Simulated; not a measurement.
# TiSeS (P3m1): a series of runs

One crystal, TiSeS, is run at these levels: PBEsol+U; tasks: relaxation of cell and atoms.

Everything below comes from runs of the program. Logs are shortened: lines on timing, memory, paths and dates and some standing lists are left out, and cuts for length are marked.

## (1) Starting point

The structure is trigonal, space group P3m1 (No. 156). The conventional cell has a = 3.488 Å, b = 3.488 Å, c = 6.182 Å, α = 90.00°, β = 90.00°, γ = 120.00°. Se (site symmetry 3m) has 3 Ti at 2.57 Å as nearest neighbours. Around Ti (site symmetry 3m) lie 3 S at 2.41 Å and 3 Se at 2.57 Å. S (site symmetry 3m) is surrounded by 3 Ti at 2.41 Å.

The cell comes from a database or a generator and needn't be the stable form of this composition.

## (2) Relaxation of cell and atoms, PBEsol+U

The input, input.yaml:

```yaml
crystal:
  lattice:
    - [3.4882679803, 0.0, 0.0]
    - [-1.7441339901, 3.0209286861, 0.0]
    - [0.0, 0.0, 6.18189375]
  atoms:
    - { symbol: Se, position: [0.6666666667, 0.3333333333, 0.24321068] }
    - { symbol: Ti, position: [0.3333333333, 0.6666666667, 0.9859768] }
    - { symbol: S, position: [0.0, 0.0, 0.77081351] }
hamiltonian:
  xc: pbesol
  pseudopotentials: { kind: paw }
  hubbard: { sites: [{ species: Ti, l: d, u_eff: 6.0 }] }
kpoints:
  mp_grid: { grid: [9, 9, 5] }
scf:
  occupations: { method: fermi_dirac, width: 0.05 }
output:
  forces: true
  stress: true
  eigenvalues: true
relax:
  f_tol: 0.01
  max_steps: 40
  cell: { stress_tol: 0.05 }
```

Potentials or basis: built-in PAW.

Command:

```sh
> dft run input.yaml --threads 2 --pin off --max-ram 5632MiB --backend cpu --events-out ev --progress --plain --runs-dir out
```

Standard output:

```text
Warning: RAYON_NUM_THREADS=2 ignored (pool sized by the plan → 2); use --threads N
Se: projections on atomic orbitals take those of the free atom [Ar] 3d10 4s2 4p4, of charge +0.00 (hamiltonian.pseudopotentials.projection_atoms); the dataset's partial waves leave at most 2.3e-6 of an orbital's norm unspanned inside its sphere
Ti: projections on atomic orbitals take those of the free atom [Ne] 3s2 3p6 3d2 4s2, of charge +0.00 (hamiltonian.pseudopotentials.projection_atoms); the dataset's partial waves leave at most 4.1e-7 of an orbital's norm unspanned inside its sphere
S: projections on atomic orbitals take those of the free atom [Ne] 3s2 3p4, of charge +0.00 (hamiltonian.pseudopotentials.projection_atoms); the dataset's partial waves leave at most 1.6e-7 of an orbital's norm unspanned inside its sphere
Engine: dft, aarch64-unknown-linux-gnu
Pseudopotentials: kind: paw
Pseudopotential: Se, paw, valence charge 16, recommended cutoff 420 eV (normal), Se.paw
Pseudopotential: Ti, paw, valence charge 12, recommended cutoff 420 eV (normal), Ti.paw
Pseudopotential: S, paw, valence charge 6, recommended cutoff 420 eV (normal), S.paw
Functional definition: PBEsol
  exchange = pbesol_x
  correlation = pbesol_c
Crystal: 3 atoms, lattice volume = 65.144 Å³
Basis set: ecut = 420 eV, 1287 PW (Γ), exchange–correlation on 48×48×90 points (8 copies of the dense FFT grid, shifted against one another)
Bands: 21, of which v1, the nominal top of the filled ones, is band 17 counted from 1 (16 counted from 0)
Symmetry: 6 space group operations
Space group: P3m1 (ITA 156), of the structure as read, at distance tolerance 4.0e-5 Å
k-points: 50 of 405 (time reversal used)
Non-local potential: Se, projectors of the file, l = 0: 2, l = 1: 2, l = 2: 3, l = 3: 1
Non-local potential: Ti, projectors of the file, l = 0: 3, l = 1: 2, l = 2: 3, l = 3: 1
Non-local potential: S, projectors of the file, l = 0: 2, l = 1: 2, l = 2: 2
PAW form: soft (Blöchl's): semilocal exchange-correlation on the pseudo side does not see the compensation charge
PAW frozen core: Se, regenerated for the run's functional, and the local potential with it (the file was generated under x = pbe(κ = 0.804, μ = 0.2195149727645171), c = pbe(β = 0.06672455060314922))
PAW frozen core: Ti, regenerated for the run's functional, and the local potential with it (the file was generated under x = pbe(κ = 0.804, μ = 0.2195149727645171), c = pbe(β = 0.06672455060314922))
PAW frozen core: S, regenerated for the run's functional, and the local potential with it (the file was generated under x = pbe(κ = 0.804, μ = 0.2195149727645171), c = pbe(β = 0.06672455060314922))
PAW one-centre angular grid: Se, 590 points (default); XC on 64 Gauss nodes
PAW one-centre angular grid: Ti, 590 points (default); XC on 64 Gauss nodes
PAW one-centre angular grid: S, 110 points (default); XC on 64 Gauss nodes
Initial density: superposition of atomic densities (chi_scale 0.1, normalization cell, long waves of neutral atoms under a Hubbard term (reshape's long-wave potential 0.09 eV rms, cloud 2.80 Å wide))
Initial wavefunctions: pseudopotential atomic-orbital guess
Functional: x = pbesol(κ = 0.804, μ = 0.12345679012345678), c = pbesol(β = 0.046)
SCF iter   1: F=—  HF=-8781.988634 eV  |F-HF|=—  |Δ(HF+E_count)|=         —  Δρ=5.09e-2  dr2=5.75e0  ethr=3.10e-3  ⟨swp⟩=5.2  Hψ=4797  notcnv=0
preconditioner: auto → LDOS  [metal: Δε(μ)=0.047 eV  Ē_g=6.770 eV  σ=0.050 eV  W_gap=0.23  n_scr=22 (ndim 8)  ℏωp=18.4 eV  f_vac=0.024  D(μ)=0.68/eV (n_scr^D=2)  β→1.0]
SCF iter   2: F=—  HF=-8782.610774 eV  |F-HF|=—  |Δ(HF+E_count)|=   6.22e-1  Δρ=5.73e-2  dr2=6.52e0  ethr=3.10e-3  ⟨swp⟩=3.6  Hψ=2704  notcnv=0
preconditioner: auto → Resta (q_TF=auto, 2.448 Å⁻¹)  ε∞=6.4  [insulator: Δε(μ)=1.401 eV  Ē_g=7.944 eV  σ=0.050 eV  W_gap=1.00  n_scr=22 (ndim 8)  ℏωp=18.4 eV  f_vac=0.069  D(μ)=0.00/eV (n_scr^D=0)  ε∞_Penn≈6.4  β→0.5]
SCF iter   3: F=—  HF=-8781.322121 eV  |F-HF|=—  |Δ(HF+E_count)|=    1.29e0  Δρ=1.43e-2  dr2=9.24e-2  ethr=3.10e-3  ⟨swp⟩=4.5  Hψ=2635  notcnv=0
SCF iter   4: F=—  HF=-8781.439472 eV  |F-HF|=—  |Δ(HF+E_count)|=   1.17e-1  Δρ=7.34e-3  dr2=3.88e-2  ethr=2.72e-4  ⟨swp⟩=2.7  Hψ=1789  notcnv=0
SCF iter   5: F=—  HF=-8781.453104 eV  |F-HF|=—  |Δ(HF+E_count)|=   1.36e-2  Δρ=3.83e-3  dr2=1.57e-2  ethr=1.14e-4  ⟨swp⟩=3.5  Hψ=2259  notcnv=0
SCF iter   6: F=—  HF=-8781.451261 eV  |F-HF|=—  |Δ(HF+E_count)|=   1.84e-3  Δρ=7.84e-4  dr2=7.61e-4  ethr=4.62e-5  ⟨swp⟩=2.7  Hψ=2084  notcnv=0
SCF iter   7: F=—  HF=-8781.451116 eV  |F-HF|=—  |Δ(HF+E_count)|=   1.45e-4  Δρ=2.51e-4  dr2=4.32e-5  ethr=2.24e-6  ⟨swp⟩=2.0  Hψ=1848  notcnv=0
SCF iter   8: F=—  HF=-8781.451134 eV  |F-HF|=—  |Δ(HF+E_count)|=   1.72e-5  Δρ=1.01e-4  dr2=9.06e-6  ethr=1.27e-7  ⟨swp⟩=2.0  Hψ=1350  notcnv=0
SCF iter   9: F=—  HF=-8781.451136 eV  |F-HF|=—  |Δ(HF+E_count)|=   2.32e-6  Δρ=4.26e-5  dr2=2.15e-6  ethr=2.67e-8  ⟨swp⟩=2.0  Hψ=1401  notcnv=0
SCF iter  10: F=-8781.451136 eV  HF=-8781.451136 eV  |F-HF|=1.48e-8  |Δ(HF+E_count)|=   6.51e-9  Δρ=7.74e-6  dr2=5.17e-8  ethr=2.94e-10  ⟨swp⟩=4.1  Hψ=4555  notcnv=0
the search or the solves at the SCF's close seem to have found levels that the self-consistency loop had missed (the run counts 1). By its estimate they hold under 1e-12 electrons; where the run keeps them, the occupations were computed again with them
SCF 1 converged in 10 iterations: F = -8781.451136 eV  dr2 = 5.17e-8
relax step   1: F+E_penalty+E_count = -8781.45113589 eV  Δ(F+E_penalty+E_count) = +0.000e0 eV  max|allowed force component| = 4.277e-1 eV/Å  Δτ_max = 0.0000 Å  P = +3.381 GPa  Ω = 65.144 Å³  (10 SCF iters, dr2 threshold 1.00e-7 eV, accepted)
Crystal: 3 atoms, lattice volume = 69.191 Å³
Basis set: ecut = 420 eV, 1305 PW (Γ), exchange–correlation on 48×48×90 points (8 copies of the dense FFT grid, shifted against one another)
Initial density: handed on by an earlier stage of this run
Initial wavefunctions: those handed on with the density
iter 1 solved again at ethr=3.68e-4 eV; its pass at ethr=3.10e-3 eV (dr2=1.25e-1 eV) is discarded
SCF iter   1: F=—  HF=-8781.504101 eV  |F-HF|=—  |Δ(HF+E_count)|=         —  Δρ=7.43e-3  dr2=1.25e-1  ethr=3.68e-4  ⟨swp⟩=1.0  Hψ=6337  notcnv=0
[... 49 lines left out ...]
SCF iter   2: F=—  HF=-8781.494982 eV  |F-HF|=—  |Δ(HF+E_count)|=   1.76e-5  Δρ=2.11e-4  dr2=2.12e-5  ethr=2.96e-7  ⟨swp⟩=2.2  Hψ=1294  notcnv=0
SCF iter   3: F=—  HF=-8781.494981 eV  |F-HF|=—  |Δ(HF+E_count)|=   1.30e-6  Δρ=8.63e-5  dr2=8.02e-6  ethr=6.22e-8  ⟨swp⟩=2.0  Hψ=1835  notcnv=0
SCF iter   4: F=—  HF=-8781.494979 eV  |F-HF|=—  |Δ(HF+E_count)|=   2.14e-6  Δρ=2.86e-5  dr2=7.28e-7  ethr=2.36e-8  ⟨swp⟩=2.2  Hψ=1528  notcnv=0
SCF iter   5: F=—  HF=-8781.494979 eV  |F-HF|=—  |Δ(HF+E_count)|=   3.76e-7  Δρ=9.20e-6  dr2=1.42e-7  ethr=2.14e-9  ⟨swp⟩=2.3  Hψ=1576  notcnv=0
SCF iter   6: F=—  HF=-8781.494979 eV  |F-HF|=—  |Δ(HF+E_count)|=   2.67e-8  Δρ=3.65e-6  dr2=1.93e-8  ethr=4.17e-10  ⟨swp⟩=2.0  Hψ=1853  notcnv=0
SCF iter   7: F=-8781.494979 eV  HF=-8781.494979 eV  |F-HF|=1.02e-9  |Δ(HF+E_count)|=   1.40e-8  Δρ=1.28e-6  dr2=1.26e-9  ethr=3.26e-11  ⟨swp⟩=4.3  Hψ=3826  notcnv=0
SCF 6 converged in 7 iterations: F = -8781.494979 eV  dr2 = 1.26e-9
relax step   6: F+E_penalty+E_count = -8781.49497927 eV  Δ(F+E_penalty+E_count) = -8.935e-5 eV  max|allowed force component| = 1.679e-3 eV/Å  Δτ_max = 0.0052 Å  P = +0.003 GPa  Ω = 66.828 Å³  energy of the carried Pulay correction = -1.296e-4 eV  (7 SCF iters, dr2 threshold 1.11e-8 eV, accepted)
Initial wavefunctions: pseudopotential atomic-orbital guess (no wavefunctions were taken with the density)
iter 1 solved again at ethr=8.73e-8 eV; its pass at ethr=3.10e-3 eV (dr2=2.97e-5 eV) is discarded
SCF iter   1: F=—  HF=-8781.494250 eV  |F-HF|=—  |Δ(HF+E_count)|=         —  Δρ=4.41e-4  dr2=2.98e-6  ethr=8.73e-8  ⟨swp⟩=3.3  Hψ=7216  notcnv=0
preconditioner: auto → Resta (q_TF=auto, 2.438 Å⁻¹)  ε∞=7.2  [insulator: Δε(μ)=1.123 eV  Ē_g=7.313 eV  σ=0.050 eV  W_gap=1.00  n_scr=22 (ndim 8)  ℏωp=18.2 eV  f_vac=0.044  D(μ)=0.00/eV (n_scr^D=0)  ε∞_Penn≈7.2]
SCF iter   2: F=—  HF=-8781.494925 eV  |F-HF|=—  |Δ(HF+E_count)|=   6.75e-4  Δρ=2.23e-4  dr2=7.85e-7  ethr=8.77e-9  ⟨swp⟩=2.0  Hψ=1388  notcnv=0
SCF iter   3: F=—  HF=-8781.495147 eV  |F-HF|=—  |Δ(HF+E_count)|=   2.22e-4  Δρ=2.30e-5  dr2=2.78e-7  ethr=2.31e-9  ⟨swp⟩=2.0  Hψ=1395  notcnv=0
SCF iter   4: F=—  HF=-8781.495148 eV  |F-HF|=—  |Δ(HF+E_count)|=   1.03e-6  Δρ=4.49e-6  dr2=2.68e-9  ethr=8.18e-10  ⟨swp⟩=2.3  Hψ=1435  notcnv=0
SCF iter   5: F=—  HF=-8781.495148 eV  |F-HF|=—  |Δ(HF+E_count)|=   7.98e-8  Δρ=7.82e-7  dr2=5.72e-10  ethr=7.89e-12  ⟨swp⟩=2.4  Hψ=1862  notcnv=0
SCF iter   6: F=—  HF=-8781.495148 eV  |F-HF|=—  |Δ(HF+E_count)|=  7.82e-10  Δρ=3.04e-7  dr2=1.40e-10  ethr=1.68e-12  ⟨swp⟩=2.0  Hψ=1376  notcnv=0
SCF iter   7: F=—  HF=-8781.495148 eV  |F-HF|=—  |Δ(HF+E_count)|=  1.13e-10  Δρ=1.52e-7  dr2=4.28e-11  ethr=1.00e-12  ⟨swp⟩=2.1  Hψ=1271  notcnv=0
SCF iter   8: F=-8781.495148 eV  HF=-8781.495148 eV  |F-HF|=3.64e-12  |Δ(HF+E_count)|=  1.82e-11  Δρ=7.55e-8  dr2=8.05e-12  ethr=1.00e-12  ⟨swp⟩=5.1  Hψ=4205  notcnv=0
SCF 7 converged in 8 iterations: F = -8781.495148 eV  dr2 = 8.05e-12
relax step   7: F+E_penalty+E_count = -8781.49514826 eV  Δ(F+E_penalty+E_count) = -1.690e-4 eV  max|allowed force component| = 1.648e-3 eV/Å  Δτ_max = 0.0000 Å  P = +0.006 GPa  Ω = 66.828 Å³  stress off target by 1.33e-2 GPa  SCF on the basis re-selected at this cell (its energy is not comparable with the rows above)  (8 SCF iters)
basis re-selected at this cell: Δ(F+E_penalty+E_count) = -1.690e-4 eV, ΔP = +0.004 GPa vs the last step (what re-selecting the basis moved, of the pressure what is left beyond the Pulay correction that the steps carried, after the strain that the cell walked since its last selection, with what the two solves' SCF thresholds leave and, on support functions, any second-order correction that the steps lacked; it is no measure of the basis error at this ecutwfc). This SCF's stress stands 1.33e-2 GPa from its target on what of the cell is left free (relax.cell.stress_tol is 5.00e-2 GPa) and its largest allowed force component is 1.65e-3 eV/Å (relax.f_tol is 1.00e-2 eV/Å): within both
SCF converged after 8 iterations
Free energy (F): -8781.495148 eV
Harris-Foulkes:  -8781.495148 eV  (|F-HF|=3.64e-12)
Internal energy: -8781.495147 eV  (E = F + TS)
E sigma→0 (E₀):  -8781.495148 eV
Entropy (-TS):   -0.000001 eV (-0.000 meV/atom)
Fermi energy:    8.336549 eV
--- Per-component energies (eV) ---
  E_band       = -617.929529
  E_kinetic    = 494.474591
  E_local      = -4212.284983  (includes V_loc(G=0)·N_el)
  E_nonlocal   = -558.461864
  E_hartree    = 1958.319874
  E_xc         = -296.492342
  E_vxc        = -307.309664  (∫ρ·V_xc dr)
  E_hubbard    = 4.527947  (on-site DFT+U / exact-exchange correction)
  E_vhub       = 1.975770  (the Hubbard potential's part of the band-sum identity)
  E_paw        = -3471.661839  (= ΣΔE_a)
  E_vpaw       = 47.037288  (= ΣTr[D̂ρ^β])
  E_aug_tail   = -0.000497  (compensation charges beyond the density's cutoff)
  E_ewald      = -2701.125817
  E_core_change = 1.209784  (= ΣΔE_core)
  E_smearing   = -0.000001  (= −TS)
  E_closure    = 0.000000  (closes the sum)
  Σ components = -8781.495148   (vs F -8781.495148, Δ=0.00e0)
--- Forces (eV/Å), atoms counted from 1 ---
  atom   1  Se    -0.00000000    -0.00000000     0.00139445
  atom   2  Ti     0.00000000     0.00000000     0.00025398
  atom   3  S      0.00000000     0.00000000    -0.00164793
  max |Σ_I F_I| component: 4.98e-7 eV/Å
--- Stress (GPa, compression-positive) ---
        0.013292       0.000000      -0.000000
        0.000000       0.013292       0.000000
       -0.000000       0.000000      -0.007793
  P = ⅓ Tr σ = 0.0063 GPa (0.063 kbar)
--- Band table (eV; the first three rows and the last of 50) ---
  k-point 0: bands = ["-51.1219", "-39.2517", "-39.2517", "-39.2419", "-39.2419", "-39.2366", "-27.3903", "-27.3745", "-27.3745", "-5.9235", "-4.4557", "2.9710", "4.7678", "4.7678", "7.5954", "7.8218", "7.8218", "9.1475", "9.1475", "9.7560", "10.8181"]
  k-point 1: bands = ["-51.1218", "-39.2517", "-39.2517", "-39.2419", "-39.2419", "-39.2366", "-27.3903", "-27.3745", "-27.3745", "-5.8604", "-4.5647", "3.2791", "4.7750", "4.7750", "6.9599", "7.7809", "7.7809", "9.1547", "9.1547", "9.8961", "10.8733"]
  k-point 2: bands = ["-51.1216", "-39.2517", "-39.2517", "-39.2419", "-39.2419", "-39.2366", "-27.3903", "-27.3745", "-27.3745", "-5.7323", "-4.7647", "4.0141", "4.7869", "4.7869", "5.8489", "7.7177", "7.7177", "9.1638", "9.1638", "10.0137", "10.9641"]
  k-point 49: bands = ["-51.1159", "-39.2508", "-39.2508", "-39.2423", "-39.2420", "-39.2359", "-27.4248", "-27.4236", "-27.3742", "-4.2639", "-4.2529", "3.6009", "3.7519", "3.7945", "4.8833", "5.4452", "5.4957", "9.9125", "9.9323", "9.9954", "10.2188"]
Occupation matrices written to <dir>
--- Relaxed structure (6 steps of the walk, 6 accepted, 1 SCFs on fresh bases) ---
  F+E_penalty+E_count = -8781.49514826 eV   max|allowed force component| = 1.648e-3 eV/Å   (the final SCF, on the basis selected at the relaxed cell)
  cell:  # Å, volume = 66.8282 Å³
    - [3.575915269833874, -2.9592843472418006e-11, -7.7384308878259e-19]
    - [-1.7879576348913089, 3.0968334654716174, 1.5926906366611695e-18]
    - [-1.371401446508375e-18, 2.4674321011677956e-18, 6.034685323818066]
  atoms:
    - { symbol: Se, position: [0.6666666666666667, 0.33333333333333326, 0.24590062430352075] }
    - { symbol: Ti, position: [0.3333333333333333, 0.6666666666666666, 0.987736808403503] }
    - { symbol: S, position: [-5.836951183357539e-19, -2.918475591678777e-19, 0.7663635572929769] }
```

It took 32 s on 2 threads of Arm Neoverse V2, shared host; peak memory 0.47 GiB.

Results:

```
Free energy                            : -8781.4951 eV
Relaxed volume                         : 22.28 Å³/atom
Relaxed cell                           : a = 3.576 Å, b = 3.576 Å, c = 6.035 Å, α = 90.00°, β = 90.00°, γ = 120.00°
Space group after relaxing (to 0.05 Å) : P3m1 (No. 156)
Energy gained by relaxing              : 14.7 meV/atom
Ionic steps                            : 7
Pressure after relaxing                : 0.0 GPa
Band gap on the k mesh                 : 1.12 eV, indirect (least direct gap 1.33 eV)
```

Step by step:
```
step  energy change (eV)  largest force (eV/Å)  volume (Å³)
   1              0.0000                0.4277        65.14
   2             -0.0350                0.2210        69.19
   3             -0.0423                0.1359        67.82
   4             -0.0434                0.0407        67.43
   5             -0.0438                0.0133        67.02
   6             -0.0438                0.0017        66.83
   7             -0.0440                0.0016        66.83
```

Final structure:
```xyz
3
Lattice="3.5759 0.0000 0.0000 -1.7880 3.0968 0.0000 0.0000 0.0000 6.0347" Properties=species:S:1:pos:R:3 pbc="T T T"
Se    1.7880    1.0323    1.4839
Ti    0.0000    2.0646    5.9607
S     0.0000    0.0000    4.6248
```

Levels at points of the mesh, in eV from the valence-band top:
```csv
k point,band 13,band 14,band 15,band 16,band 17,band 18,band 19,band 20,band 21
"(0.00, 0.00, 0.00)",-3.05,-3.05,-0.23,0.00,0.00,1.33,1.33,1.93,3.00
```

Eigenvalues of the final occupation matrices:
```tsv
site	spin	trace	eigenvalues
site 1	1	1.18	0.09 0.10 0.10 0.45 0.45
```

Caveat: odd divisions of the mesh miss points on the zone boundary, where band edges often lie, so the gap on the mesh can be too wide; the plane-wave basis is chosen anew once the cell has moved, so the energies of steps on either side of that aren't comparable; this functional lacks dispersion, which binds the layers, so the pressure and a relaxed spacing across them are unreliable; the PAW data sets come from PBE, with cores solved anew for the run's functional, which leaves a small shift of forces and pressure. A k mesh can miss the band edges.

## (3) Relaxation of cell and atoms, PBEsol+U

input.yaml: that of step 2 with these lines changed.

```diff
@@ -12,3 +12,3 @@
   pseudopotentials: { kind: paw }
-  hubbard: { sites: [{ species: Ti, l: d, u_eff: 6.0 }] }
+  hubbard: { sites: [{ species: Ti, l: d, u_eff: 8.0 }] }
 kpoints:
```

Potentials or basis: built-in PAW.

Command:

```sh
> dft run input.yaml --threads 2 --pin off --max-ram 5632MiB --backend cpu --events-out ev --progress --plain --runs-dir out
```

It took 37 s on 2 threads of Arm Neoverse V2, shared host; peak memory 0.47 GiB.

Results (log left out):

* Free energy: -8780.0669 eV
* Relaxed volume: 23.01 Å³/atom
* Relaxed cell: a = 3.631 Å, b = 3.631 Å, c = 6.044 Å, α = 90.00°, β = 90.00°, γ = 120.00°
* Space group after relaxing (to 0.05 Å): P3m1 (No. 156)
* Energy gained by relaxing: 38.1 meV/atom
* Ionic steps: 8
* Pressure after relaxing: 0.0 GPa
* Band gap on the k mesh: 1.51 eV, indirect (least direct gap 1.87 eV)

Step by step:
```
step  energy change (eV)  largest force (eV/Å)  volume (Å³)
   1              0.0000                0.6944        65.14
   2             -0.1042                0.2687        71.44
   3             -0.1122                0.1366        70.06
   4             -0.1133                0.0260        69.72
   5             -0.1135                0.0134        69.41
   6             -0.1136                0.0019        69.13
   7             -0.1137                0.0005        69.02
   8             -0.1142                0.0006        69.02
```

Final structure:
```cif
data_structure
_symmetry_space_group_name_H-M 'P 1'
_symmetry_Int_Tables_number 1
_cell_length_a 3.6311
_cell_length_b 3.6311
_cell_length_c 6.0441
_cell_angle_alpha 90.000
_cell_angle_beta 90.000
_cell_angle_gamma 120.000
_cell_volume 69.02
loop_
_atom_site_label
_atom_site_type_symbol
_atom_site_fract_x
_atom_site_fract_y
_atom_site_fract_z
_atom_site_occupancy
Se1 Se 0.66667 0.33333 0.24425 1
Ti1 Ti 0.33333 0.66667 0.98845 1
S1 S 0.00000 0.00000 0.76729 1
```

Levels at points of the mesh, in eV from the valence-band top:
```
           k point  band 14  band 15  band 16  band 17  band 18  band 19  band 20  band 21
(0.00, 0.00, 0.00)    -3.00    -0.05     0.00     0.00     1.97     1.97     2.84     3.27
```

Eigenvalues of the final occupation matrices:
| site | spin | trace | eigenvalues |
| --- | --- | --- | --- |
| site 1 | 1 | 1.12 | 0.06 0.07 0.07 0.47 0.47 |

Caveat: odd divisions of the mesh miss points on the zone boundary, where band edges often lie, so the gap on the mesh can be too wide; the plane-wave basis is chosen anew once the cell has moved, so the energies of steps on either side of that aren't comparable; this functional lacks dispersion, which binds the layers, so the pressure and a relaxed spacing across them are unreliable; the PAW data sets come from PBE, with cores solved anew for the run's functional, which leaves a small shift of forces and pressure. A k mesh can miss the band edges.
